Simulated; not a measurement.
## La6ZnSi2S14: field gradients at two levels of theory

Cell: a Materials Project structure (computed, not necessarily an observed phase).

```cif
data_La6ZnSi2S14
_symmetry_space_group_name_H-M 'P3'
_symmetry_Int_Tables_number 143
_cell_length_a 10.3730
_cell_length_b 10.3730
_cell_length_c 5.7759
_cell_angle_alpha 90.000
_cell_angle_beta 90.000
_cell_angle_gamma 120.000
loop_
_atom_site_label
_atom_site_type_symbol
_atom_site_symmetry_multiplicity
_atom_site_Wyckoff_symbol
_atom_site_fract_x
_atom_site_fract_y
_atom_site_fract_z
La1 La 3 d 0.9772 0.5445 0.2512
La4 La 3 d 0.6892 0.7889 0.7509
Zn Zn 1 b 0.3333 0.6667 0.4879
Si8 Si 1 c 0.6667 0.3333 0.8355
Si9 Si 1 a 0.0000 0.0000 0.3372
S10 S 1 c 0.6667 0.3333 0.4712
S11 S 1 a 0.0000 0.0000 0.9724
S12 S 3 d 0.0902 0.5835 0.7299
S15 S 3 d 0.5761 0.7479 0.2505
S18 S 3 d 0.8093 0.2583 0.9768
S21 S 3 d 0.8580 0.0756 0.4779
```

One atom of each set is listed.

First run. All values are calculated (DFT, PBE, plane waves and PAW, scalar-relativistic, 420 eV cutoff, Γ-centred 3×3×5 k-points, Fermi–Dirac smearing 0.02 eV), not measured.

| site | V_zz (10²¹ V/m²) | η |
| --- | --- | --- |
| La1 | 8.90 | 1.00 |
| La4 | 7.95 | 0.91 |
| Zn | 0.12 | 0.00 |
| Si8 | -1.08 | 0.00 |
| Si9 | -0.93 | 0.00 |
| S10 | 9.95 | 0.00 |
| S11 | 9.74 | 0.00 |
| S12 | 4.45 | 0.22 |
| S15 | 4.38 | 0.27 |
| S18 | 10.05 | 0.12 |
| S21 | 10.09 | 0.09 |

Second run. The same atoms and settings, except that the functional is r2SCAN and the cutoff is 500 eV.

(1) Given the first result, estimate the second.

## Answers

(1) 

| site | V_zz | η | change of V_zz |
| --- | --- | --- | --- |
| La1 | 8.97 | 0.97 | +0.07 |
| La4 | 8.03 | 0.89 | +0.08 |
| Zn | 0.094 | 0.00 | -0.03 |
| Si8 | -1.10 | 0.00 | -0.02 |
| Si9 | -0.95 | 0.00 | -0.02 |
| S10 | 9.81 | 0.00 | -0.14 |
| S11 | 9.60 | 0.00 | -0.14 |
| S12 | 4.09 | 0.27 | -0.36 |
| S15 | 4.15 | 0.33 | -0.23 |
| S18 | 10.29 | 0.11 | +0.24 |
| S21 | 10.32 | 0.08 | +0.23 |

The largest change of V_zz is on S12, from 4.45 to 4.09. In per cent, |V_zz| changes by +1 on La, +2 on Si, -8 to +2 on S (all sites that start above 0.5).

Without spin–orbit coupling (the program notes it for La) the gradients can shift by some per cent, and by up to a factor of two, as the program warns.
For the second run: The largest force is 0.3 eV/Å, so the atoms aren't at the calculated equilibrium and relaxing them would move these values. With these PAW files V_zz is typically within 2 to 3 % of all-electron values, but misses above 10 % occur on Zn.

Timing: of two timed runs behind this (inputs of 23 atoms), the shorter needed 1.7 min of wall time and the longer 2.8 min, on one thread of Intel Xeon 6975P-C (Granite Rapids). Launch command: `dft run input.yaml --threads 1 --pin off --max-ram 2560MiB --backend cpu --events-out ev --progress --plain --runs-dir out`. The hosts were shared with other jobs. The program was a development build.
